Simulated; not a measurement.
Runs of the program on TiMo. Symmetry: Cmmm, No. 65, orthorhombic system. Conventional cell: a = 3.187 Å, b = 4.721 Å, c = 4.251 Å, α = 90.00°, β = 90.00°, γ = 90.00°. Mo (site symmetry mmm) has 4 Ti at 2.66 Å and 4 Mo at 2.85 Å as nearest neighbours. Ti (site symmetry mmm) has 4 Mo at 2.66 Å and 4 Ti at 2.85 Å as nearest neighbours. The cell comes from a database or a generator and needn't be the stable form of this composition.

```tsv
task	level	potentials or basis	spin	k mesh	cutoff (eV)	basis error allowed	mesh quality	pressure (GPa)	V0 of scaled cells (Å³/atom)	B0 (GPa)
equation of state	PBEsol	all-electron LAPW, scalar-relativistic	off	10 × 10 × 6	-	0.001 eV/atom	not flagged	-	15.40	188
equation of state	PBEsol	all-electron LAPW, scalar-relativistic	off	10 × 10 × 6	-	0.0005 eV/atom	not flagged	-	15.40	188
band structure	LDA	all-electron LAPW, scalar-relativistic	off	10 × 10 × 6	262	0.001 eV/atom	not flagged	(a)	-	-
band structure	PBEsol	all-electron LAPW, relativistic spinors	SOC, no magnetisation	8 × 8 × 4	264	0.001 eV/atom	coarse	-6.8	-	-
band structure	PBEsol	all-electron LAPW, scalar-relativistic	off	8 × 8 × 4	262	0.001 eV/atom	coarse	-6.8	-	-
single point	PBEsol	all-electron LAPW, scalar-relativistic	off	10 × 10 × 6	262	0.001 eV/atom	not flagged	-6.6	-	-
```

Alike in all rows: cell as given; smearing fermi-dirac 0.05 eV.

Problem. Fill in the values left out.

Solution. (a) -11.4.

Caveats: some runs use coarse meshes; the cell was scaled at fixed shape and fractional positions, which overstates the stiffness of a crystal with free parameters, most of all of layers and chains (some runs); the k mesh is thin for a metal, which can move the energy by tens of meV per atom (some runs).

Not every run made on this cell is shown here.

Wall time of the runs with 2 atoms in the input: PBEsol single point, 26 s; LDA band structure, 38 s; PBEsol band structure, 52 s; PBEsol equation of state (2 runs), 2.2 to 3.1 min each; PBEsol band structure with spin-orbit coupling, 8 min. They ran on one thread of various AMD EPYC, Arm Neoverse and Intel Xeon processors. Launch command of the longest: `dft run input.yaml --threads 1 --pin off --max-ram 3072MiB --backend cpu --events-out ev --progress --plain --runs-dir out`. This isn't a like-for-like benchmark. The hosts were shared, and the program was a development build.
